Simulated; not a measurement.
A plane-wave DFT run (scalar-relativistic PAW potentials unless the input names others): input and command.

```yaml
crystal:
  lattice:
    - [2.3236307016, 1.341548811, 7.5833531998]
    - [-2.3236307016, 1.341548811, 7.5833531998]
    - [0.0, -2.6830976221, 7.5833531998]
  atoms:
    - { symbol: Cd, position: [0.9997410665, 0.9997410665, 0.9997410665] }
    - { symbol: Hg, position: [0.5000581334, 0.5000581334, 0.5000581334] }
    - { symbol: Te, position: [0.1247101402, 0.1247101402, 0.1247101402] }
    - { symbol: Te, position: [0.6254906599, 0.6254906599, 0.6254906599] }
basis:
  ecutwfc: 420
kpoints:
  mp_grid: { grid: [12, 12, 12] }
hamiltonian:
  xc: pbe
scf:
  occupationss: { method: gaussian, width: 0.1 }
  max_iter: 75
output:
  forces: true
  eigenvalues: true
  stress: true
```

```bash
dft run input.yaml --threads 1 --pin off --max-ram 2560MiB --backend cpu --events-out ev --progress --plain --runs-dir out
```

Question: What will the program do with this input?

Answer: The program refuses it, because of a misspelt key (the key scf.occupations typed as occupationss). With the key spelt rightly it is accepted.

Abridged log:
```
Error: YAML parse error: error: line 18 column 3: unknown field `occupationss`, expected one of max_iter, algorithm, n_extra_bands, self_checks, convergence, lower_state_search, omitted_lower_state_checks, lower_solution_reach, mixing, occupations, eigensolver, initial_density, exx
  --> <input>:18:3
   |
16 |   xc: pbe
17 | scf:
18 |   occupationss: { method: gaussian, width: 0.1 }
   |   ^ unknown field `occupationss`, expected one of max_iter, algorithm, n_extra_bands, self_checks, convergence, lower_state_search, omitted_lower_state_checks, lower_solution_reach, mixing, occupations, eigensolver, initial_density, exx
19 |   max_iter: 75
20 | output:
   |
```